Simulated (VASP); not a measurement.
# CuCl2 (P4/mmm) in VASP: notebook

The runs below take CuCl2 through equation of state, with PBEsol.

Program: VASP 6.6.1. These are calculated values, not measurements. Logs are shortened: lines on timing, memory, paths and dates and some standing lists are left out, and cuts for length are marked.

## (1) Starting point

It takes space group P4/mmm (No. 123, tetragonal). The conventional cell has a = 4.453 Å, b = 4.453 Å, c = 4.324 Å, α = 90.00°, β = 90.00°, γ = 90.00°. Around Cu (site symmetry 4/mmm) lie 4 Cl at 2.23 Å. Cl (site symmetry mmm) has 2 Cu at 2.23 Å as nearest neighbours.

Measurements of this composition are mostly on another form, of space group No. 12.

## (2) Equation of state, PBEsol, 27.44 Å³/atom (a relaxed cell with its volume scaled by 0.96)

Input file INCAR:

```
SYSTEM = CuCl2
PREC = Accurate
ENCUT = 520
EDIFF = 1E-6
ISMEAR = -1
SIGMA = 0.05
LREAL = .FALSE.
LASPH = .TRUE.
NELM = 100
ALGO = Normal
ISIF = 2
LWAVE = .FALSE.
LCHARG = .FALSE.
GGA = PS
```

Input file KPOINTS:

```
Automatic mesh
0
G
  6 6 6
  0 0 0
```

Input file POSCAR:

```
CuCl2                                   
1.0
    4.3928808130      0.0000000000      0.0000000000
    0.0000000000      4.3928808130      0.0000000000
    0.0000000000     -0.0000000000      4.2658591869
  Cu              Cl            
     1     2
Direct
     0.0000000000000000    0.0000000000000000    0.0000000000000000
     0.0000000000000000    0.5000000000000000    0.0000000000000000
     0.5000000000000000    0.0000000000000000    0.0000000000000000
```

Potentials or basis: VASP PAW PBE potentials, release 64 (Cu, Cl).

Started as:

```sh
> cat potpaw_PBE.64/Cu/POTCAR potpaw_PBE.64/Cl/POTCAR > POTCAR
> mpirun -np 1 vasp_std > vasp.out
```

OUTCAR:

```text
SYSTEM = CuCl2
   PREC = Accurate
   ENCUT = 520
   EDIFF = 1E-6
   ISMEAR = -1
   LREAL = .FALSE.
   LASPH = .TRUE.
   NELM = 100
   ISIF = 2
   GGA = PS

 ion  position               nearest neighbor table
   1  0.000  0.000  0.000-   2 2.20   3 2.20   2 2.20   3 2.20
   2  0.000  0.500  0.000-   1 2.20   1 2.20
   3  0.500  0.000  0.000-   1 2.20   1 2.20

  LATTYP: Found a simple tetragonal cell.
 ALAT       =     4.3928808130
 C/A-ratio  =     0.9710846637

  Lattice vectors:

 A1 = (   4.3928808130,   0.0000000000,   0.0000000000)
 A2 = (   0.0000000000,   4.3928808130,   0.0000000000)
 A3 = (   0.0000000000,   0.0000000000,   4.2658591869)

Analysis of symmetry for initial positions (statically):
=====================================================================
 Subroutine PRICEL returns:
 Original cell was already a primitive cell.

 Routine SETGRP: Setting up the symmetry group for a
 simple tetragonal supercell.

 Subroutine GETGRP returns: Found 16 space group operations
 (whereof 16 operations were pure point group operations)
 out of a pool of 16 trial point group operations.

The static configuration has the point symmetry D_4h.

Analysis of symmetry for dynamics (positions and initial velocities):
=====================================================================
 Subroutine PRICEL returns:
 Original cell was already a primitive cell.

 Routine SETGRP: Setting up the symmetry group for a
 simple tetragonal supercell.

 Subroutine GETGRP returns: Found 16 space group operations
 (whereof 16 operations were pure point group operations)
 out of a pool of 16 trial point group operations.

The dynamic configuration has the point symmetry D_4h.

 Subroutine INISYM returns: Found 16 space group operations
 (whereof 16 operations are pure point group operations),
 and found     1 'primitive' translations

----------------------------------------------------------------------------------------

                                     Primitive cell

  volume of cell :      82.3200

  direct lattice vectors                    reciprocal lattice vectors
     4.392880813  0.000000000  0.000000000     0.227641050  0.000000000  0.000000000
     0.000000000  4.392880813  0.000000000     0.000000000  0.227641050  0.000000000
     0.000000000  0.000000000  4.265859187     0.000000000  0.000000000  0.234419365
[... 78 lines left out ...]
   ISTART =      0    job   : 0-new  1-cont  2-samecut
   ICHARG =      2    charge: 1-file 2-atom 10-const
   ISPIN  =      1    spin polarized calculation?
   LNONCOLLINEAR =      F non collinear calculations
   LSORBIT =      F    spin-orbit coupling
   LASPH  =      T    aspherical Exc in radial PAW
   ENCUT  =  520.0 eV  38.22 Ry    6.18 a.u.   8.17  8.17  7.93*2*pi/ulx,y,z
   NELM   =    100;   NELMIN=  2; NELMDL= -5     # of ELM steps
   EDIFF  = 0.1E-05   stopping-criterion for ELM
[... 8 lines left out ...]
   TEBEG  =    0.0;   TEEND  =   0.0 temperature during run
   PSTRESS=    0.0 pullay stress
   NELECT =      25.0000    total number of electrons
   NUPDOWN=      -1.0000    fix difference up-down
   EMIN   =  10.00;   EMAX   =-10.00  energy-range for DOS
   EFERMI =   0.00;   METHOD = LEGACY
   ISMEAR =    -1;   SIGMA  =   0.05  broadening in eV -4-tet -1-fermi 0-gaus
   EFERMI_NEDOS =   21; number of points for ismear=-14 and -15
   IALGO  =     38    algorithm
   IMIX   =      4    mixing-type and parameters
     AMIX     =   0.40;   BMIX     =  1.00
     AMIX_MAG =   1.60;   BMIX_MAG =  1.00
  volume/ion in A,a.u.               =      27.44       185.17
  Fermi-wavevector in a.u.,A,eV,Ry     =   1.100406  2.079466 16.475212  1.210894
  Thomas-Fermi vector in A             =   2.236817
   LORBIT       =      0    0 simple, 1 ext, 2 COOP (PROOUT), +10 PAW based schemes
   GGA     = PS    functional components
   LHFCALC =     F    Hartree Fock is set to
   AEXX    =    0.0000 exact exchange contribution
   IVDW    =     0    specifies the selected vdW correction
   LEPSILON=     F    determine dielectric tensor
   LRPA    =     F    only Hartree local field effects (RPA)
 non-spin polarized calculation
  energy-cutoff  :      520.00
  volume of cell :       82.32
 maximum number of plane-waves:      2248
 NGX is ok and might be reduce to    36
   NGX = 17   NGY = 17   NGZ = 15

 number of electron      25.0000007 magnetization

 Free energy of the ion-electron system (eV)
  ---------------------------------------------------
  ext. energy  EPLUGINS =         0.00000000
  ---------------------------------------------------
  free energy    TOTEN  =        -9.06675947 eV

  energy without entropy =       -9.04038981  energy(sigma->0) =       -9.05357464

 E-fermi :  -0.2893     XC(G=0):  -7.7620

 val. band max:       -0.3193094399   @ k =   0.5000   0.1667   0.1667
 cond. band min:      -0.2788749200   @ k =   0.5000   0.1667   0.3333
 fundamental gap:      0.0404345199
 Fermi energy:        -0.2892545733

 k-point     1 :       0.0000    0.0000    0.0000
  band No.  band energies     occupation
      1     -15.4056      2.00000
      2     -14.0313      2.00000
      3      -4.6219      2.00000
      4      -4.6219      2.00000
      5      -2.7583      2.00000
      6      -2.6886      2.00000
[... 433 lines left out ...]
      3      -5.8823      2.00000
      4      -4.0623      2.00000
      5      -3.5729      2.00000
      6      -3.3796      2.00000
[... 8 lines left out ...]
     15       7.5327      0.00000
     16       8.0395      0.00000

 [... further k-points ...]

------------------------ aborting loop because EDIFF is reached ----------------------------------------

  FORCE on cell =-STRESS in cart. coord.  units (eV):
  Direction    XX          YY          ZZ          XY          YZ          ZX
  --------------------------------------------------------------------------------------
  -------------------------------------------------------------------------------------
  Total        1.3919994      1.3919994      0.0281379      0.0000000     -0.0000000      0.0000000
  in kB       27.0922002     27.0922002      0.5476418      0.0000000     -0.0000000      0.0000000
  external PRESSURE =      18.2440141 kB  Pullay stress =       0.0000000 kB

 VOLUME and BASIS-vectors are now :
 -----------------------------------------------------------------------------
  energy-cutoff  :      520.00
  volume of cell :       82.32
      direct lattice vectors                 reciprocal lattice vectors
     4.392880813  0.000000000  0.000000000     0.227641050  0.000000000  0.000000000
     0.000000000  4.392880813  0.000000000     0.000000000  0.227641050  0.000000000
     0.000000000  0.000000000  4.265859187     0.000000000  0.000000000  0.234419365

 POSITION                                       TOTAL-FORCE (eV/Angst)
 -----------------------------------------------------------------------------------
      0.00000      0.00000      0.00000         0.000000      0.000000      0.000000
      0.00000      2.19644      0.00000         0.000000      0.000000      0.000000
      2.19644      0.00000      0.00000         0.000000      0.000000      0.000000
 -----------------------------------------------------------------------------------
    total drift:                               -0.000000     -0.000000     -0.000000

  FREE ENERGIE OF THE ION-ELECTRON SYSTEM (eV)
  ---------------------------------------------------
  free  energy   TOTEN  =        -9.0667594719 eV

  energy  without entropy=       -9.0403898063  energy(sigma->0) =       -9.05357464
```

OSZICAR:

```text
N       E                     dE             d eps       ncg     rms          rms(c)
DAV:   1     0.198794851460E+03    0.19879E+03   -0.11066E+04  1280   0.154E+03
DAV:   2     0.141271531182E+02   -0.18467E+03   -0.17893E+03  1504   0.315E+02
DAV:   3    -0.103464839384E+02   -0.24474E+02   -0.24095E+02  1704   0.118E+02
DAV:   4    -0.113661776747E+02   -0.10197E+01   -0.10180E+01  1728   0.284E+01
DAV:   5    -0.114069731066E+02   -0.40795E-01   -0.40794E-01  1912   0.494E+00    0.121E+01
DAV:   6    -0.109687883416E+02    0.43818E+00   -0.35444E+01  1552   0.148E+02    0.106E+01
DAV:   7    -0.903552125459E+01    0.19333E+01   -0.77844E+00  1536   0.101E+02    0.313E+00
DAV:   8    -0.906700647511E+01   -0.31485E-01   -0.91638E-01  1480   0.702E+00    0.130E+00
DAV:   9    -0.906658286638E+01    0.42361E-03   -0.50098E-02  1976   0.291E+00    0.526E-01
DAV:  10    -0.906709118223E+01   -0.50832E-03   -0.83648E-03  1784   0.221E+00    0.267E-01
DAV:  11    -0.906666938189E+01    0.42180E-03   -0.47265E-03  1552   0.252E+00    0.118E-01
DAV:  12    -0.906741976442E+01   -0.75038E-03   -0.35126E-03  1544   0.218E+00    0.218E-01
DAV:  13    -0.906676624776E+01    0.65352E-03   -0.20710E-03  1640   0.164E+00    0.262E-02
DAV:  14    -0.906676268562E+01    0.35621E-05   -0.16451E-04  2008   0.142E-01    0.257E-02
DAV:  15    -0.906675963130E+01    0.30543E-05   -0.69570E-06  1904   0.729E-02    0.195E-02
DAV:  16    -0.906675967671E+01   -0.45407E-07   -0.11569E-05  1568   0.347E-02    0.758E-03
DAV:  17    -0.906675947191E+01    0.20480E-06   -0.38638E-07  1088   0.106E-02
   1 F= -.90667595E+01 E0= -.90535746E+01  d E =-.263697E-01
```

Wall time 30 s (1 thread of Intel Xeon 6975P-C (Granite Rapids), shared host); peak memory 0.21 GiB.

Results:

```yaml
Free_energy: -9.0668 eV
Pressure: 1.8 GPa
Band_gap_on_the_k_mesh: none (metal or under the smearing width)
```

Caveat: the PAW data sets were made with another functional, which shifts forces and pressure a little; this functional lacks dispersion, which binds the layers, so the pressure and a relaxed spacing across them are unreliable; an odd number of electrons without spin polarisation forces a metal; a magnetic or distorted state may lie lower; the run has no spin polarisation; semilocal functionals often make such compounds metallic where correlation or magnetic order opens a gap, which also shifts bond lengths.

## (3) Equation of state, PBEsol, 28.01 Å³/atom (a relaxed cell with its volume scaled by 0.98)

INCAR is that of step 2.

KPOINTS is that of step 2.

Input file POSCAR:

```
CuCl2                                   
1.0
    4.4231775001      0.0000000000      0.0000000000
    0.0000000000      4.4231775001      0.0000000000
    0.0000000000     -0.0000000000      4.2952798351
  Cu              Cl            
     1     2
Direct
     0.0000000000000000    0.0000000000000000    0.0000000000000000
     0.0000000000000000    0.5000000000000000    0.0000000000000000
     0.5000000000000000    0.0000000000000000    0.0000000000000000
```

Potentials or basis: VASP PAW PBE potentials, release 64 (Cu, Cl).

Started as:

```sh
> cat potpaw_PBE.64/Cu/POTCAR potpaw_PBE.64/Cl/POTCAR > POTCAR
> mpirun -np 1 vasp_std > vasp.out
```

Run time: 32 s. Hardware: 1 thread of Intel Xeon 6975P-C (Granite Rapids), shared host; peak memory 0.22 GiB.

The run converged. Its results:

- Free energy: -9.0813 eV
- Pressure: 0.9 GPa
- Band gap on the k mesh: none (metal or under the smearing width)

Caveat: the PAW data sets were made with another functional, which shifts forces and pressure a little; this functional lacks dispersion, which binds the layers, so the pressure and a relaxed spacing across them are unreliable; an odd number of electrons without spin polarisation forces a metal; a magnetic or distorted state may lie lower; the run has no spin polarisation; semilocal functionals often make such compounds metallic where correlation or magnetic order opens a gap, which also shifts bond lengths.

## (4) Equation of state, PBEsol, 28.58 Å³/atom

INCAR is that of step 3.

KPOINTS is that of step 3.

Input file POSCAR:

```
CuCl2                                   
1.0
    4.4530647412      0.0000000000      0.0000000000
    0.0000000000      4.4530647412      0.0000000000
    0.0000000000     -0.0000000000      4.3243028765
  Cu              Cl            
     1     2
Direct
     0.0000000000000000    0.0000000000000000    0.0000000000000000
     0.0000000000000000    0.5000000000000000    0.0000000000000000
     0.5000000000000000    0.0000000000000000    0.0000000000000000
```

Started as:

```sh
> cat potpaw_PBE.64/Cu/POTCAR potpaw_PBE.64/Cl/POTCAR > POTCAR
> mpirun -np 1 vasp_std > vasp.out
```

Run time: 26 s. Hardware: 1 thread of Intel Xeon 6975P-C (Granite Rapids), shared host; peak memory 0.22 GiB.

The run converged. Its results:

```yaml
Free_energy: -9.0864 eV
Pressure: 0.2 GPa
Band_gap_on_the_k_mesh: none (metal or under the smearing width)
```

Caveat: the PAW data sets were made with another functional, which shifts forces and pressure a little; this functional lacks dispersion, which binds the layers, so the pressure and a relaxed spacing across them are unreliable; an odd number of electrons without spin polarisation forces a metal; a magnetic or distorted state may lie lower; the run has no spin polarisation; semilocal functionals often make such compounds metallic where correlation or magnetic order opens a gap, which also shifts bond lengths.

## (5) Equation of state, PBEsol, 29.15 Å³/atom (a relaxed cell with its volume scaled by 1.02)

INCAR is that of step 4.

KPOINTS is that of step 4.

Input file POSCAR:

```
CuCl2                                   
1.0
    4.4825560956      0.0000000000      0.0000000000
    0.0000000000      4.4825560956      0.0000000000
    0.0000000000     -0.0000000000      4.3529414785
  Cu              Cl            
     1     2
Direct
     0.0000000000000000    0.0000000000000000    0.0000000000000000
     0.0000000000000000    0.5000000000000000    0.0000000000000000
     0.5000000000000000    0.0000000000000000    0.0000000000000000
```

Started as:

```sh
> cat potpaw_PBE.64/Cu/POTCAR potpaw_PBE.64/Cl/POTCAR > POTCAR
> mpirun -np 1 vasp_std > vasp.out
```

Run time: 28 s. Hardware: 1 thread of Intel Xeon 6975P-C (Granite Rapids), shared host; peak memory 0.22 GiB.

It converged, with:

* Free energy: -9.0832 eV
* Pressure: -0.6 GPa
* Band gap on the k mesh: none (metal or under the smearing width)

Caveat: the PAW data sets were made with another functional, which shifts forces and pressure a little; this functional lacks dispersion, which binds the layers, so the pressure and a relaxed spacing across them are unreliable; an odd number of electrons without spin polarisation forces a metal; a magnetic or distorted state may lie lower; the run has no spin polarisation; semilocal functionals often make such compounds metallic where correlation or magnetic order opens a gap, which also shifts bond lengths.

## (6) Equation of state, PBEsol, 29.73 Å³/atom (a relaxed cell with its volume scaled by 1.04)

INCAR is that of step 5.

KPOINTS is that of step 5.

Input file POSCAR:

```
CuCl2                                   
1.0
    4.5116644184      0.0000000000      0.0000000000
    0.0000000000      4.5116644184      0.0000000000
    0.0000000000     -0.0000000000      4.3812081243
  Cu              Cl            
     1     2
Direct
     0.0000000000000000    0.0000000000000000    0.0000000000000000
     0.0000000000000000    0.5000000000000000    0.0000000000000000
     0.5000000000000000    0.0000000000000000    0.0000000000000000
```

Potentials or basis: VASP PAW PBE potentials, release 64 (Cu, Cl).

Started as:

```sh
> cat potpaw_PBE.64/Cu/POTCAR potpaw_PBE.64/Cl/POTCAR > POTCAR
> mpirun -np 1 vasp_std > vasp.out
```

Wall time 41 s (1 thread of Intel Xeon 6975P-C (Granite Rapids), shared host); peak memory 0.22 GiB.

It converged, with:

| Quantity | Value |
| --- | --- |
| Free energy | -9.0725 eV |
| Pressure | -1.4 GPa |
| Band gap on the k mesh | none (metal or under the smearing width) |

Caveat: the PAW data sets were made with another functional, which shifts forces and pressure a little; this functional lacks dispersion, which binds the layers, so the pressure and a relaxed spacing across them are unreliable; an odd number of electrons without spin polarisation forces a metal; a magnetic or distorted state may lie lower; the run has no spin polarisation; semilocal functionals often make such compounds metallic where correlation or magnetic order opens a gap, which also shifts bond lengths.

## (7) Equation of state, PBEsol

Potentials or basis: VASP PAW PBE potentials, release 64 (Cu, Cl).

This step only gathers the single runs of the series.

What came out:

```yaml
Equilibrium_volume: 28.64 Å³/atom
Bulk_modulus_at_fixed_shape_and_positions: 39 GPa
Pressure_derivative_of_the_bulk_modulus: "4.9 (rough: it moves with the points fitted)"
```

Energy against volume, from the lowest point:
```tsv
volume (Å³/atom)	energy (meV/atom)
27.440	6.56
28.012	1.72
28.583	0.00
29.155	1.08
29.727	4.63
```

Caveat: the cell was scaled at fixed shape and fractional positions, which overstates the stiffness of a crystal with free parameters, most of all of layers and chains; the PAW data sets were made with another functional, which shifts forces and pressure a little; this functional lacks dispersion, which binds the layers, so the pressure and a relaxed spacing across them are unreliable; the run has no spin polarisation.
